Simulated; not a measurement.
# MgPd3: structure types compared

Which of 2 starting structures gives the lowest energy for MgPd3? Each is relaxed alike.

Computed with an electronic-structure code (DFT PBE, scalar-relativistic, plane waves, PAW, unless a step's input says otherwise).

### 1 The structure to begin with

It takes space group Pm-3m (No. 221, cubic). Conventional cell: a = 3.936 Å, b = 3.936 Å, c = 3.936 Å, α = 90.00°, β = 90.00°, γ = 90.00°. Mg (site symmetry m-3m) is surrounded by 12 Pd at 2.78 Å. Pd (site symmetry 4/mmm) has 4 Mg at 2.78 Å and 8 Pd at 2.78 Å as nearest neighbours.

Structure file:

```cif
data_structure
_symmetry_space_group_name_H-M 'P 1'
_symmetry_Int_Tables_number 1
_cell_length_a 3.9360
_cell_length_b 3.9360
_cell_length_c 3.9360
_cell_angle_alpha 90.000
_cell_angle_beta 90.000
_cell_angle_gamma 90.000
_cell_volume 60.98
loop_
_atom_site_label
_atom_site_type_symbol
_atom_site_fract_x
_atom_site_fract_y
_atom_site_fract_z
_atom_site_occupancy
Mg1 Mg 0.00000 0.00000 0.00000 1
Pd1 Pd 0.00000 0.50000 0.50000 1
Pd2 Pd 0.50000 0.50000 0.00000 1
Pd3 Pd 0.50000 0.00000 0.50000 1
```

This is candidate A: structure listed in a database for this formula (Pm-3m, No. 221).

### 2 A first look at the start (candidate A)

File input.yaml:

```yaml
crystal:
  lattice:
    - [3.93603295, 0.0, 0.0]
    - [0.0, 3.93603295, 0.0]
    - [0.0, 0.0, 3.93603295]
  atoms:
    - { symbol: Mg, position: [0.0, 0.0, 0.0] }
    - { symbol: Pd, position: [0.0, 0.5, 0.5] }
    - { symbol: Pd, position: [0.5, 0.5, 0.0] }
    - { symbol: Pd, position: [0.5, 0.0, 0.5] }
basis:
  ecutwfc: 420
kpoints:
  mp_grid: { grid: [4, 4, 4] }
hamiltonian:
  xc: pbe
scf:
  occupations: { method: gaussian, width: 0.1 }
  lower_state_search: "off"
output:
  forces: true
  stress: true
  eigenvalues: true
```

Command:

```sh
> dft run input.yaml --threads 1 --pin off --max-ram 2560MiB --backend cpu --events-out ev --progress --plain --runs-dir out
```

Output, shortened:

```text
[...]
SCF converged after 6 iterations
Free energy (F): -22844.269325 eV
[...]
E sigma→0 (E₀):  -22844.263680 eV
Entropy (-TS):   -0.011290 eV (-2.822 meV/atom)
Fermi energy:    16.434790 eV
[...]
--- Forces (eV/Å), atoms counted from 1 ---
  atom   1  Mg     0.00000000     0.00000000     0.00000000
  atom   2  Pd     0.00000000     0.00000000     0.00000000
  atom   3  Pd    -0.00000000    -0.00000000    -0.00000000
  atom   4  Pd     0.00000000    -0.00000000     0.00000000
[...]
--- Stress (GPa, compression-positive) ---
        3.512872      -0.000000       0.000000
        0.000000       3.512872       0.000000
        0.000000       0.000000       3.512872
  P = ⅓ Tr σ = 3.5129 GPa (35.129 kbar)
--- Band table (eV; the first three rows and the last of 10) ---
[...]
```

It took 1.3 s on 1 thread of Arm Neoverse V2, shared host; peak memory 0.29 GiB.

From the probe: pressure 3.5 GPa, largest force 0.00 eV/Å, gap on this mesh none (metal). By this gap the next run takes a mesh of 12×12×12.

### 3 The relaxation (candidate A)

Changes to input.yaml since step 2:

```diff
@@ -13,3 +13,3 @@
 kpoints:
-  mp_grid: { grid: [4, 4, 4] }
+  mp_grid: { grid: [12, 12, 12] }
 hamiltonian:
@@ -18,3 +18,2 @@
   occupations: { method: gaussian, width: 0.1 }
-  lower_state_search: "off"
 output:
@@ -23 +22,6 @@
   eigenvalues: true
+relax:
+  adjacent_minimum: "off"
+  f_tol: 0.01
+  max_steps: 80
+  cell: { stress_tol: 0.05 }
```

Command:

```sh
> dft run input.yaml --threads 1 --pin off --max-ram 2560MiB --backend cpu --events-out ev --progress --plain --runs-dir out
```

Output:

```text
Warning: RAYON_NUM_THREADS=1 ignored (pool sized by the plan → 1); use --threads N
Engine: dft, aarch64-unknown-linux-gnu
Pseudopotentials: kind: paw
Pseudopotential: Mg, paw, valence charge 10, recommended cutoff 420 eV (normal), Mg.paw
Pseudopotential: Pd, paw, valence charge 18, recommended cutoff 420 eV (normal), Pd.paw
Functional definition: PBE
  parameter kappa = 0.804
  parameter beta = 0.06672455060314922
  exchange = pbe_x(kappa = kappa, mu = beta*pi^2/3)
  correlation = pbe_c(beta = beta)
Crystal: 4 atoms, lattice volume = 60.978 Å³
Basis set: ecut = 420 eV, 1213 PW (Γ), exchange–correlation on 54×54×54 points (8 copies of the dense FFT grid, shifted against one another)
Bands: 39, of which v1, the nominal top of the filled ones, is band 32 counted from 1 (31 counted from 0)
Symmetry: 48 space group operations
Space group: Pm-3m (ITA 221), of the structure as read, at distance tolerance 3.9e-5 Å
k-points: 84 of 1728
Non-local potential: Mg, projectors of the file, l = 0: 3, l = 1: 2, l = 2: 1
Non-local potential: Pd, projectors of the file, l = 0: 2, l = 1: 2, l = 2: 2, l = 3: 1
PAW form: soft (Blöchl's): semilocal exchange-correlation on the pseudo side does not see the compensation charge
PAW one-centre angular grid: Mg, 110 points (default); XC on 64 Gauss nodes
PAW one-centre angular grid: Pd, 590 points (default); XC on 64 Gauss nodes
Initial density: superposition of atomic densities (neutral atoms: chi_scale 0, normalization atom), corrected by the library's trained network
Initial wavefunctions: pseudopotential atomic-orbital guess
Functional: x = pbe(κ = 0.804, μ = 0.2195149727645171), c = pbe(β = 0.06672455060314922)
SCF iter   1: F=—  HF=-22844.237829 eV  |F-HF|=—  |Δ(HF+E_count)|=         —  Δρ=5.32e-3  dr2=5.73e-3  ethr=1.77e-3  ⟨swp⟩=5.5  Hψ=12510  notcnv=0  defer=28
preconditioner: auto → Kerker (q_TF=auto, 2.750 Å⁻¹)  [metal: Δε(μ)=0.018 eV  Ē_g=8.473 eV  σ=0.100 eV  W_gap=0.10  n_scr=18 (ndim 8)  ℏωp=26.9 eV  f_vac=0.000  D(μ)=3.82/eV (n_scr^D=32)]
SCF iter   2: F=—  HF=-22844.237377 eV  |F-HF|=—  |Δ(HF+E_count)|=   4.52e-4  Δρ=2.63e-3  dr2=1.07e-3  ethr=8.95e-6  ⟨swp⟩=1.1  Hψ=3957  notcnv=0  defer=40
SCF iter   3: F=—  HF=-22844.237347 eV  |F-HF|=—  |Δ(HF+E_count)|=   2.98e-5  Δρ=3.84e-4  dr2=4.96e-5  ethr=1.68e-6  ⟨swp⟩=1.5  Hψ=3417  notcnv=0  defer=40
SCF iter   4: F=—  HF=-22844.237399 eV  |F-HF|=—  |Δ(HF+E_count)|=   5.19e-5  Δρ=9.18e-5  dr2=7.92e-6  ethr=7.75e-8  ⟨swp⟩=2.0  Hψ=3913  notcnv=0  defer=40
SCF iter   5: F=—  HF=-22844.237397 eV  |F-HF|=—  |Δ(HF+E_count)|=   1.89e-6  Δρ=2.25e-5  dr2=5.35e-7  ethr=1.24e-8  ⟨swp⟩=2.1  Hψ=4438  notcnv=0  defer=40
SCF iter   6: F=-22844.237397 eV  HF=-22844.237397 eV  |F-HF|=5.05e-8  |Δ(HF+E_count)|=   1.33e-7  Δρ=7.75e-6  dr2=5.21e-8  ethr=1.56e-10  ⟨swp⟩=7.4  Hψ=12255  notcnv=0
SCF 1 converged in 6 iterations: F = -22844.237397 eV  dr2 = 5.21e-8
relax step   1: F+E_penalty+E_count = -22844.23739712 eV  Δ(F+E_penalty+E_count) = +0.000e0 eV  max|allowed force component| = 3.308e-29 eV/Å  Δτ_max = 0.0000 Å  P = +3.503 GPa  Ω = 60.978 Å³  (6 SCF iters, dr2 threshold 1.00e-7 eV, accepted)
Crystal: 4 atoms, lattice volume = 63.405 Å³
Basis set: ecut = 420 eV, 1237 PW (Γ), exchange–correlation on 54×54×54 points (8 copies of the dense FFT grid, shifted against one another)
Initial density: handed on by an earlier stage of this run
Initial wavefunctions: those handed on with the density
iter 1 solved again at ethr=7.51e-5 eV; its pass at ethr=3.10e-3 eV (dr2=4.81e-2 eV) is discarded
SCF iter   1: F=—  HF=-22844.260239 eV  |F-HF|=—  |Δ(HF+E_count)|=         —  Δρ=6.94e-3  dr2=4.86e-2  ethr=7.51e-5  ⟨swp⟩=1.4  Hψ=14433  notcnv=0
preconditioner: auto → Kerker (q_TF=auto, 2.733 Å⁻¹)  [metal: Δε(μ)=0.021 eV  Ē_g=8.254 eV  σ=0.100 eV  W_gap=0.12  n_scr=26 (ndim 8)  ℏωp=26.4 eV  f_vac=0.000  D(μ)=3.99/eV (n_scr^D=32)]
SCF iter   2: F=—  HF=-22844.252811 eV  |F-HF|=—  |Δ(HF+E_count)|=   7.43e-3  Δρ=3.60e-3  dr2=1.56e-2  ethr=7.51e-5  ⟨swp⟩=1.0  Hψ=3276  notcnv=0
SCF iter   3: F=—  HF=-22844.249267 eV  |F-HF|=—  |Δ(HF+E_count)|=   3.54e-3  Δρ=9.31e-4  dr2=1.56e-3  ethr=2.44e-5  ⟨swp⟩=1.4  Hψ=3335  notcnv=0
SCF iter   4: F=—  HF=-22844.248795 eV  |F-HF|=—  |Δ(HF+E_count)|=   4.71e-4  Δρ=3.39e-4  dr2=1.07e-4  ethr=2.44e-6  ⟨swp⟩=2.0  Hψ=4244  notcnv=0
SCF iter   5: F=—  HF=-22844.248863 eV  |F-HF|=—  |Δ(HF+E_count)|=   6.73e-5  Δρ=7.48e-5  dr2=3.03e-6  ethr=1.68e-7  ⟨swp⟩=2.1  Hψ=5273  notcnv=0
SCF iter   6: F=-22844.248863 eV  HF=-22844.248863 eV  |F-HF|=2.90e-8  |Δ(HF+E_count)|=   2.55e-7  Δρ=1.81e-5  dr2=1.76e-7  ethr=6.25e-10  ⟨swp⟩=6.1  Hψ=13279  notcnv=0
SCF 2 converged in 6 iterations: F = -22844.248863 eV  dr2 = 1.76e-7
relax step   2: F+E_penalty+E_count = -22844.24886306 eV  Δ(F+E_penalty+E_count) = -1.147e-2 eV  max|allowed force component| = 4.805e-29 eV/Å  Δτ_max = 0.0000 Å  P = -1.686 GPa  Ω = 63.405 Å³  energy of the carried Pulay correction = -7.526e-4 eV  (6 SCF iters, dr2 threshold 4.00e-7 eV, accepted)
Crystal: 4 atoms, lattice volume = 62.596 Å³
iter 1 solved again at ethr=8.90e-6 eV; its pass at ethr=3.10e-3 eV (dr2=5.69e-3 eV) is discarded
SCF iter   1: F=—  HF=-22844.254802 eV  |F-HF|=—  |Δ(HF+E_count)|=         —  Δρ=2.35e-3  dr2=5.42e-3  ethr=8.90e-6  ⟨swp⟩=1.0  Hψ=13594  notcnv=0
preconditioner: auto → Kerker (q_TF=auto, 2.738 Å⁻¹)  [metal: Δε(μ)=0.017 eV  Ē_g=8.245 eV  σ=0.100 eV  W_gap=0.10  n_scr=18 (ndim 8)  ℏωp=26.5 eV  f_vac=0.000  D(μ)=4.03/eV (n_scr^D=32)]
SCF iter   2: F=—  HF=-22844.253984 eV  |F-HF|=—  |Δ(HF+E_count)|=   8.18e-4  Δρ=1.19e-3  dr2=1.65e-3  ethr=8.47e-6  ⟨swp⟩=1.0  Hψ=3276  notcnv=0
SCF iter   3: F=—  HF=-22844.253615 eV  |F-HF|=—  |Δ(HF+E_count)|=   3.69e-4  Δρ=3.14e-4  dr2=1.72e-4  ethr=2.58e-6  ⟨swp⟩=1.2  Hψ=3295  notcnv=0
SCF iter   4: F=—  HF=-22844.253652 eV  |F-HF|=—  |Δ(HF+E_count)|=   3.71e-5  Δρ=1.11e-4  dr2=1.17e-5  ethr=2.69e-7  ⟨swp⟩=2.0  Hψ=4144  notcnv=0
iter 5 did not close the SCF: its close was put off for the readings that it lacked (scf_convergence_deferred on its scf_iter line)
SCF iter   5: F=-22844.253648 eV  HF=-22844.253648 eV  |F-HF|=7.73e-9  |Δ(HF+E_count)|=   4.01e-6  Δρ=2.48e-5  dr2=3.13e-7  ethr=1.82e-8  ⟨swp⟩=2.0  Hψ=4491  notcnv=0
SCF iter   6: F=-22844.253648 eV  HF=-22844.253648 eV  |F-HF|=1.35e-9  |Δ(HF+E_count)|=   4.01e-8  Δρ=5.77e-6  dr2=1.43e-8  ethr=4.89e-10  ⟨swp⟩=2.6  Hψ=12238  notcnv=0
SCF 3 converged in 6 iterations: F = -22844.253648 eV  dr2 = 1.43e-8
relax step   3: F+E_penalty+E_count = -22844.25364789 eV  Δ(F+E_penalty+E_count) = -4.785e-3 eV  max|allowed force component| = 8.552e-30 eV/Å  Δτ_max = 0.0000 Å  P = -0.089 GPa  Ω = 62.596 Å³  energy of the carried Pulay correction = -5.048e-4 eV  (6 SCF iters, dr2 threshold 4.00e-7 eV, accepted)
Crystal: 4 atoms, lattice volume = 62.551 Å³
iter 1 solved again at ethr=2.02e-8 eV; its pass at ethr=3.10e-3 eV (dr2=1.29e-5 eV) is discarded
SCF iter   1: F=—  HF=-22844.253590 eV  |F-HF|=—  |Δ(HF+E_count)|=         —  Δρ=1.27e-4  dr2=1.58e-5  ethr=2.02e-8  ⟨swp⟩=2.3  Hψ=12963  notcnv=0
preconditioner: auto → Kerker (q_TF=auto, 2.739 Å⁻¹)  [metal: Δε(μ)=0.002 eV  Ē_g=8.271 eV  σ=0.100 eV  W_gap=0.01  n_scr=18 (ndim 8)  ℏωp=26.6 eV  f_vac=0.000  D(μ)=3.95/eV (n_scr^D=32)]
SCF iter   2: F=—  HF=-22844.253675 eV  |F-HF|=—  |Δ(HF+E_count)|=   8.53e-5  Δρ=6.42e-5  dr2=4.80e-6  ethr=2.02e-8  ⟨swp⟩=1.0  Hψ=3276  notcnv=0
SCF iter   3: F=—  HF=-22844.253674 eV  |F-HF|=—  |Δ(HF+E_count)|=   1.13e-6  Δρ=1.79e-5  dr2=5.62e-7  ethr=7.50e-9  ⟨swp⟩=1.2  Hψ=3292  notcnv=0
SCF iter   4: F=—  HF=-22844.253674 eV  |F-HF|=—  |Δ(HF+E_count)|=   1.79e-7  Δρ=6.73e-6  dr2=4.26e-8  ethr=8.79e-10  ⟨swp⟩=2.0  Hψ=3933  notcnv=0
iter 5 did not close the SCF: its close was put off for the readings that it lacked (scf_convergence_deferred on its scf_iter line)
SCF iter   5: F=-22844.253674 eV  HF=-22844.253674 eV  |F-HF|=9.46e-11  |Δ(HF+E_count)|=   1.55e-8  Δρ=1.53e-6  dr2=9.59e-10  ethr=6.66e-11  ⟨swp⟩=2.1  Hψ=4564  notcnv=0
SCF iter   6: F=-22844.253674 eV  HF=-22844.253674 eV  |F-HF|=2.18e-11  |Δ(HF+E_count)|=  1.24e-10  Δρ=3.57e-7  dr2=6.14e-11  ethr=1.50e-12  ⟨swp⟩=1.8  Hψ=10209  notcnv=0
SCF 4 converged in 6 iterations: F = -22844.253674 eV  dr2 = 6.14e-11
relax step   4: F+E_penalty+E_count = -22844.25367363 eV  Δ(F+E_penalty+E_count) = -2.574e-5 eV  max|allowed force component| = 7.461e-30 eV/Å  Δτ_max = 0.0000 Å  P = +0.003 GPa  Ω = 62.551 Å³  energy of the carried Pulay correction = -4.911e-4 eV  (6 SCF iters, dr2 threshold 1.98e-8 eV, accepted)
Initial wavefunctions: pseudopotential atomic-orbital guess (no wavefunctions were taken with the density)
iter 1 solved again at ethr=9.47e-9 eV; its pass at ethr=3.10e-3 eV (dr2=6.06e-6 eV) is discarded
SCF iter   1: F=—  HF=-22844.253946 eV  |F-HF|=—  |Δ(HF+E_count)|=         —  Δρ=1.70e-4  dr2=5.97e-7  ethr=9.47e-9  ⟨swp⟩=3.6  Hψ=21225  notcnv=0
preconditioner: auto → Kerker (q_TF=auto, 2.739 Å⁻¹)  [metal: Δε(μ)=0.002 eV  Ē_g=8.271 eV  σ=0.100 eV  W_gap=0.01  n_scr=18 (ndim 8)  ℏωp=26.6 eV  f_vac=0.000  D(μ)=3.94/eV (n_scr^D=32)]
SCF iter   2: F=—  HF=-22844.254085 eV  |F-HF|=—  |Δ(HF+E_count)|=   1.39e-4  Δρ=8.66e-5  dr2=1.50e-7  ethr=9.33e-10  ⟨swp⟩=2.8  Hψ=6113  notcnv=0
SCF iter   3: F=—  HF=-22844.254102 eV  |F-HF|=—  |Δ(HF+E_count)|=   1.71e-5  Δρ=7.03e-6  dr2=1.62e-9  ethr=2.34e-10  ⟨swp⟩=2.6  Hψ=5685  notcnv=0
SCF iter   4: F=—  HF=-22844.254102 eV  |F-HF|=—  |Δ(HF+E_count)|=   1.03e-7  Δρ=4.61e-7  dr2=5.77e-11  ethr=2.54e-12  ⟨swp⟩=2.3  Hψ=4480  notcnv=0
iter 5 did not close the SCF: its close was put off for the readings that it lacked (scf_convergence_deferred on its scf_iter line)
SCF iter   5: F=-22844.254102 eV  HF=-22844.254102 eV  |F-HF|=7.28e-12  |Δ(HF+E_count)|=  8.73e-11  Δρ=1.09e-7  dr2=1.28e-11  ethr=1.00e-12  ⟨swp⟩=1.0  Hψ=3276  notcnv=0
iter 6 did not close the SCF: its close was put off for the readings that it lacked (scf_convergence_deferred on its scf_iter line)
SCF iter   6: F=-22844.254102 eV  HF=-22844.254102 eV  |F-HF|=3.64e-12  |Δ(HF+E_count)|=  3.64e-12  Δρ=4.65e-8  dr2=3.33e-12  ethr=1.00e-12  ⟨swp⟩=1.0  Hψ=3276  notcnv=0
iter 7 did not close the SCF: its close was put off for the readings that it lacked (scf_convergence_deferred on its scf_iter line)
SCF iter   7: F=-22844.254102 eV  HF=-22844.254102 eV  |F-HF|=3.64e-12  |Δ(HF+E_count)|=  3.64e-12  Δρ=1.43e-8  dr2=1.64e-13  ethr=1.00e-12  ⟨swp⟩=1.0  Hψ=3276  notcnv=0
iter 8 did not close the SCF: its close was put off for the readings that it lacked (scf_convergence_deferred on its scf_iter line)
SCF iter   8: F=-22844.254102 eV  HF=-22844.254102 eV  |F-HF|=0.00e0  |Δ(HF+E_count)|=  3.64e-12  Δρ=3.63e-9  dr2=6.05e-15  ethr=1.00e-12  ⟨swp⟩=1.0  Hψ=3276  notcnv=0
SCF iter   9: F=-22844.254102 eV  HF=-22844.254102 eV  |F-HF|=3.64e-12  |Δ(HF+E_count)|=  7.28e-12  Δρ=8.07e-10  dr2=4.69e-16  ethr=1.00e-12  ⟨swp⟩=1.0  Hψ=6888  notcnv=0
SCF 5 converged in 9 iterations: F = -22844.254102 eV  dr2 = 4.69e-16
relax step   5: F+E_penalty+E_count = -22844.25410185 eV  Δ(F+E_penalty+E_count) = -4.282e-4 eV  max|allowed force component| = 1.091e-29 eV/Å  Δτ_max = 0.0000 Å  P = -0.009 GPa  Ω = 62.551 Å³  stress off target by 8.55e-3 GPa  SCF on the basis re-selected at this cell (its energy is not comparable with the rows above)  (9 SCF iters)
basis re-selected at this cell: Δ(F+E_penalty+E_count) = -4.282e-4 eV, ΔP = -0.011 GPa vs the last step (what re-selecting the basis moved, of the pressure what is left beyond the Pulay correction that the steps carried, after the strain that the cell walked since its last selection, with what the two solves' SCF thresholds leave and, on support functions, any second-order correction that the steps lacked; it is no measure of the basis error at this ecutwfc). This SCF's stress stands 8.55e-3 GPa from its target on what of the cell is left free (relax.cell.stress_tol is 5.00e-2 GPa) and its largest allowed force component is 1.09e-29 eV/Å (relax.f_tol is 1.00e-2 eV/Å): within both
SCF converged after 9 iterations
Free energy (F): -22844.254102 eV
Harris-Foulkes:  -22844.254102 eV  (|F-HF|=3.64e-12)
Internal energy: -22844.234385 eV  (E = F + TS)
E sigma→0 (E₀):  -22844.244244 eV
Entropy (-TS):   -0.019716 eV (-4.929 meV/atom)
Fermi energy:    15.899855 eV
--- Per-component energies (eV) ---
  E_band       = -857.537925
  E_kinetic    = 1620.751681
  E_local      = -7306.086621  (includes V_loc(G=0)·N_el)
  E_nonlocal   = 746.303982
  E_hartree    = 2886.622017
  E_xc         = -536.283213
  E_vxc        = -673.880965  (∫ρ·V_xc dr)
  E_paw        = -11543.879832  (= ΣΔE_a)
  E_vpaw       = -1017.870659  (= ΣTr[D̂ρ^β])
  E_aug_tail   = 0.000621  (compensation charges beyond the density's cutoff)
  E_ewald      = -8711.663022
  E_smearing   = -0.019716  (= −TS)
  E_closure    = -0.000000  (closes the sum)
  Σ components = -22844.254102   (vs F -22844.254102, Δ=0.00e0)
--- Forces (eV/Å), atoms counted from 1 ---
  atom   1  Mg     0.00000000     0.00000000    -0.00000000
  atom   2  Pd     0.00000000     0.00000000     0.00000000
  atom   3  Pd     0.00000000    -0.00000000     0.00000000
  atom   4  Pd    -0.00000000     0.00000000    -0.00000000
  max |Σ_I F_I| component: 8.53e-30 eV/Å
--- Stress (GPa, compression-positive) ---
       -0.008545       0.000000      -0.000000
        0.000000      -0.008545      -0.000000
       -0.000000      -0.000000      -0.008545
  P = ⅓ Tr σ = -0.0085 GPa (-0.085 kbar)
--- Band table (eV; the first three rows and the last of 84) ---
  k-point 0: bands = ["-67.9867", "-67.9448", "-67.9448", "-58.9863", "-33.8153", "-33.8153", "-33.8153", "-33.6876", "-33.6876", "-33.6876", "-33.5865", "-33.5865", "-33.5865", "-25.7419", "-25.7419", "-25.7419", "8.8864", "10.9382", "11.7989", "11.7989", "11.7989", "11.8721", "11.8721", "14.1857", "14.1857", "14.1857", "15.1994", "15.1994", "15.8025", "16.1667", "16.1667", "16.1667", "18.4706", "18.4706", "18.4706", "23.7906", "23.7906", "25.1266", "27.4492"]
  k-point 1: bands = ["-67.9861", "-67.9455", "-67.9448", "-58.9863", "-33.8131", "-33.8131", "-33.8117", "-33.6882", "-33.6882", "-33.6877", "-33.5904", "-33.5881", "-33.5881", "-25.7421", "-25.7419", "-25.7419", "8.9633", "10.9839", "11.8182", "11.8332", "11.8332", "11.8740", "11.9278", "14.1584", "14.1608", "14.1608", "15.1437", "15.2008", "15.7549", "15.9786", "15.9786", "16.1668", "18.0872", "18.7145", "18.7145", "23.7847", "24.0212", "25.3212", "27.3492"]
  k-point 2: bands = ["-67.9842", "-67.9473", "-67.9448", "-58.9863", "-33.8068", "-33.8068", "-33.8011", "-33.6900", "-33.6900", "-33.6882", "-33.6020", "-33.5926", "-33.5926", "-25.7425", "-25.7420", "-25.7420", "9.1903", "11.1154", "11.8733", "11.8748", "11.9344", "11.9344", "12.0898", "14.0815", "14.0888", "14.0888", "14.9831", "15.2014", "15.5656", "15.5656", "15.6176", "16.1671", "17.2043", "19.2997", "19.2997", "23.7672", "24.2293", "26.0922", "26.9120"]
  k-point 83: bands = ["-67.9586", "-67.9586", "-67.9586", "-58.9862", "-33.8728", "-33.8031", "-33.8031", "-33.8031", "-33.6097", "-33.6097", "-33.6097", "-33.5868", "-33.5868", "-25.7426", "-25.7426", "-25.7426", "10.8223", "11.6281", "11.6281", "11.6281", "13.2051", "13.2051", "13.2051", "14.2374", "14.2374", "14.2374", "14.6085", "14.6085", "15.8581", "15.8581", "15.8581", "16.1236", "16.1236", "16.1236", "16.9788", "21.1536", "21.1536", "21.1536", "21.8333"]
--- Relaxed structure (4 steps of the walk, 4 accepted, 1 SCFs on fresh bases) ---
  F+E_penalty+E_count = -22844.25410185 eV   max|allowed force component| = 1.091e-29 eV/Å   (the final SCF, on the basis selected at the relaxed cell)
  cell:  # Å, volume = 62.5511 Å³
    - [3.969583094977911, -2.8888949165808538e-34, -6.419766481290786e-34]
    - [-8.024708101613482e-34, 3.969583094977911, 0.0]
    - [-6.419766481290786e-34, 0.0, 3.969583094977911]
  atoms:
    - { symbol: Mg, position: [3.8227138545006116e-36, -1.5927974394655383e-36, -6.258128395040412e-48] }
    - { symbol: Pd, position: [-2.2936283127331504e-36, 0.5, 0.5] }
    - { symbol: Pd, position: [0.5, 0.5, 3.934309653255712e-48] }
    - { symbol: Pd, position: [0.5, 2.4847640055402237e-36, 0.5] }
```

Wall time 48 s (1 thread of Arm Neoverse V2, shared host); peak memory 0.42 GiB.

Relaxation path:

| step | E - E(step 1) (eV/cell) | largest force component (eV/Å) | pressure (GPa) | volume (Å³) |
| --- | --- | --- | --- | --- |
| 1 | 0.0000 | 0.0000 | 3.50 | 60.98 |
| 2 | -0.0115 | 0.0000 | -1.69 | 63.41 |
| 3 | -0.0163 | 0.0000 | -0.09 | 62.60 |
| 4 | -0.0163 | 0.0000 | 0.00 | 62.55 |
| 5 | -0.0167 | 0.0000 | -0.01 | 62.55 |

Step 1 is the start. Step 5 repeats the geometry before it on a plane-wave basis chosen anew for that cell, so its energy need not be comparable with the rows above.

|  | before | after | change |
| --- | --- | --- | --- |
| a (Å) | 3.936 | 3.970 | +0.9 % |
| b (Å) | 3.936 | 3.970 | +0.9 % |
| c (Å) | 3.936 | 3.970 | +0.9 % |
| volume (Å³/atom) | 15.24 | 15.64 | +2.6 % |
| shortest distance (Å) | 2.783 | 2.807 | +0.9 % |
| space group (0.01 Å) | Pm-3m | Pm-3m | same |

Forces and stress were held to the start's 48 operations: a distortion of lower symmetry was not tested.

### 4 Candidate B: structure listed in a database for this formula (I4/mmm, No. 139)

It takes space group I4/mmm (No. 139, tetragonal). Conventional cell: a = 3.976 Å, b = 3.976 Å, c = 7.736 Å, α = 90.00°, β = 90.00°, γ = 90.00°. Mg (site symmetry 4/mmm) has 12 Pd at 2.77 to 2.81 Å as nearest neighbours. Around Pd (site symmetry 4/mmm) lie 8 Pd at 2.77 Å and 4 Mg at 2.81 Å. Around Pd (site symmetry -4m2) lie 4 Mg at 2.77 Å and 8 Pd at 2.77 to 2.81 Å.

```cif
data_structure
_symmetry_space_group_name_H-M 'I4/mmm'
_symmetry_Int_Tables_number 139
_cell_length_a 3.9762
_cell_length_b 3.9762
_cell_length_c 7.7363
_cell_angle_alpha 90.000
_cell_angle_beta 90.000
_cell_angle_gamma 90.000
_cell_volume 122.31
loop_
_atom_site_label
_atom_site_type_symbol
_atom_site_symmetry_multiplicity
_atom_site_Wyckoff_symbol
_atom_site_fract_x
_atom_site_fract_y
_atom_site_fract_z
_atom_site_occupancy
Mg1 Mg 2 a 0.00000 0.00000 0.00000 1
Pd1 Pd 2 b 0.50000 0.50000 0.00000 1
Pd2 Pd 4 d 0.00000 0.50000 0.25000 1
```

(Continued in part 2 of 2.)
